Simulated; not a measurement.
SrCo2P2:

```
Sr Co P
1.0
    -1.89700    1.89700    5.80500
     1.89700   -1.89700    5.80500
     1.89700    1.89700   -5.80500
Sr Co P
1 2 2
Direct
  0.00000 0.00000 0.00000
  0.25000 0.75000 0.50000
  0.75000 0.25000 0.50000
  0.64750 0.64750 0.00000
  0.35250 0.35250 0.00000
```

| Item | Value |
| --- | --- |
| Program | unnamed code |
| Task | relaxation of cell and atoms |
| Functional | RPBE |
| Dispersion | D4 |
| Potentials or basis | built-in PAW |
| Cutoff | 420 eV (not typed: the program's choice for these potentials) |
| k mesh | 10 × 10 × 10 |
| Occupations | fermi-dirac, width 0.05 eV |
| Spin | collinear spin, ferromagnetic start |
| Starting moments | [0.0, 2.0, 2.0, 0.0, 0.0] μB |

At the start: volume 16.71 Å³/atom.

Problem. How do energy, volume and symmetry change on relaxing?

Solution. It ends after 8 steps and the volume is 15.99 Å³/atom (-4.3 %); space group I4/mmm (No. 139, to 0.05 Å); moment 0.63 μB per cell.

Step by step:
```csv
step,energy change (eV),largest force (eV/Å),volume (Å³)
1,0.0000,0.6187,83.56
2,-0.0574,0.4293,80.41
3,-0.0730,0.0869,79.96
4,-0.0735,0.0070,79.96
5,-0.0736,0.0006,79.96
6,-0.0726,0.0008,79.96
7,-0.0726,0.0005,79.94
8,-0.0726,0.0006,79.94
```

Final structure:
```cif
data_structure
_symmetry_space_group_name_H-M 'P 1'
_symmetry_Int_Tables_number 1
_cell_length_a 6.3245
_cell_length_b 6.3245
_cell_length_c 6.3245
_cell_angle_alpha 145.707
_cell_angle_beta 145.707
_cell_angle_gamma 49.282
_cell_volume 79.94
loop_
_atom_site_label
_atom_site_type_symbol
_atom_site_fract_x
_atom_site_fract_y
_atom_site_fract_z
_atom_site_occupancy
Sr1 Sr 0.00000 0.00000 0.00000 1
Co1 Co 0.25000 0.75000 0.50000 1
Co2 Co 0.75000 0.25000 0.50000 1
P1 P 0.64855 0.64855 0.00000 1
P2 P 0.35145 0.35145 0.00000 1
```

Caveat: the plane-wave basis is chosen anew once the cell has moved, so the energies of steps on either side of that aren't comparable; the PAW data sets come from PBE, with cores solved anew for the run's functional, which leaves a small shift of forces and pressure.

Cost: the RPBE+D4 cell relaxation behind this (5 atoms in its input) took 81 s of wall time on 2 threads of AMD EPYC 9R14 (Zen 4), with a peak memory of 0.75 GiB. Launch command: `dft run input.yaml --threads 2 --pin off --max-ram 5632MiB --backend cpu --events-out ev --progress --plain --runs-dir out`. The host was shared, so the time is rough. The program was a development build.
